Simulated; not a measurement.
**HfN: the effect of functional**

The system is HfN.

```
CELL_PARAMETERS angstrom
0.00000 2.24086 2.24086
2.24086 0.00000 2.24086
2.24086 2.24086 0.00000
ATOMIC_POSITIONS crystal
Hf 0.00000 0.00000 0.00000
N 0.50000 0.50000 0.50000
```

The cell isn't the ideal one: volume scaled by 0.98.

Alike in all runs:

| Property | Result |
| --- | --- |
| Program | unnamed code |
| Task | single point |
| Potentials or basis | all-electron LAPW, scalar-relativistic |
| Basis error allowed | 0.001 eV/atom |
| k mesh | 10 × 10 × 10 |
| Occupations | fermi-dirac, width 0.05 eV |
| Spin | no spin polarisation |

| functional | cutoff | pressure (GPa) |
| --- | --- | --- |
| LDA | 348 eV (chosen from the basis error) | -2.6 |
| PBEsol | 349 eV (chosen from the basis error) | 3.9 |
| r2SCAN | 349 eV (chosen from the basis error) | ? |

Q: What does the run with functional r2SCAN give?

A: Pressure 8.8 GPa.

Timing: 3 timed runs behind this (inputs of 2 atoms) took 12 to 18 s of wall time each, on one thread of AMD EPYC 7R13 (Zen 3). The hosts were shared, and the program was a development build.
